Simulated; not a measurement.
Computed with an electronic-structure code, DFT PBE, scalar-relativistic, plane waves, PAW. All cells share a 420 eV cutoff and Γ-centred k meshes spaced at most about 0.3 Å⁻¹ (about 0.25 or finer for metals, 2π included). Spin is collinear.

Temperature and zero-point effects are left out.

Question: Order these relaxed structures of Mn3B4 by energy, lowest first, with the energy over the lowest of them.
1.
(parallel moments up to 1.2 μB)
```xyz
7
Lattice="-2.4689 2.4689 2.4689 2.4689 -2.4689 2.4689 2.4689 2.4689 -2.4689" Properties=species:S:1:pos:R:3 pbc="T T T"
Mn    2.4689    0.0000    0.0000
Mn    0.0000    2.4689    0.0000
Mn    0.0000    0.0000    2.4689
B     1.2344    1.2344    1.2344
B     1.2344    1.2344   -1.2344
B     1.2344   -1.2344    1.2344
B    -1.2344    1.2344    1.2344
```

2.
(parallel moments up to 0.4 μB)
```xyz
14
Lattice="-3.0319 3.0319 3.0319 3.0319 -3.0319 3.0319 3.0319 3.0319 -3.0319" Properties=species:S:1:pos:R:3 pbc="T T T"
Mn    0.7580    0.0000    4.5478
Mn    0.0000    4.5478    0.7580
Mn    4.5478    0.7580    0.0000
Mn    2.2739    0.0000    1.5159
Mn    0.0000    1.5159    2.2739
Mn    1.5159    2.2739    0.0000
B     0.9967    4.0286   -0.9967
B     4.0286   -0.9967    0.9967
B     0.5192    0.5192    0.5192
B    -0.9967    0.9967    4.0286
B    -0.5192    2.5126    0.5192
B     2.0352    2.0352    2.0352
B     2.5126    0.5192   -0.5192
B     0.5192   -0.5192    2.5126
```

3.
(opposed, unequal moments (Mn +1.2, Mn -3.2 μB))
```xyz
7
Lattice="2.9516 0.0000 0.0000 -1.4758 2.5561 0.0000 0.0000 0.0000 9.1855" Properties=species:S:1:pos:R:3 pbc="T T T"
Mn    0.0000    0.0000    6.9876
Mn    0.0000    0.0000    2.1979
Mn    0.0000    0.0000    4.5928
B     1.4758    0.8520    8.1971
B     1.4758    0.8520    0.9885
B     0.0000    1.7041    0.9885
B     0.0000    1.7041    8.1971
```

4.
(parallel moments up to 1.7 μB)
```xyz
7
Lattice="-1.4771 1.4845 6.3814 1.4771 -1.4845 6.3814 1.4771 1.4845 -6.3814" Properties=species:S:1:pos:R:3 pbc="T T T"
Mn    0.0000    0.0000    4.0028
Mn    0.0000    0.0000    8.7599
Mn    0.0000    1.4845    0.0000
B     1.4771    0.0000    0.8571
B     0.0000    1.4845    5.5243
B     0.0000    0.0000    1.8191
B     0.0000    0.0000   10.9436
```

Answer: 4 (0 meV/atom), 2 (449 meV/atom), 1 (562 meV/atom), 3 (632 meV/atom). Forms: cell 4 Immm; cell 2 I-43d; cell 1 Im-3m; cell 3 P6/mmm. Counting B atoms around Mn (those within 1.25 times the shortest such distance or 1.15 times the sum of covalent radii, 1.27 where that leaves under three; a plus sign parts nearer from farther groups; the shortest distance is added where it exceeds 1.18 times the sum of covalent radii; a slash parts the counts of unlike sites): cell 4 has Mn 7/12; cell 2 has Mn 8; cell 1 has Mn 8; cell 3 has Mn 6/12+12 from 4.0 Å. Cell 4 holds B–B chains (shortest 1.71 Å); cell 3 holds B–B nets (shortest 1.70 Å) (bonds between like non-metal atoms; other contacts aren't counted). Origin: cell 1, cell 2 and cell 3, invented; cell 4, reached from a cell as deposited in COD.

The magnetic state reached may not be the lowest. Cells relaxed within their symmetry can be saddle points. Some structure types and database cells were kept out of the candidates from the start, so a known form may be missing.
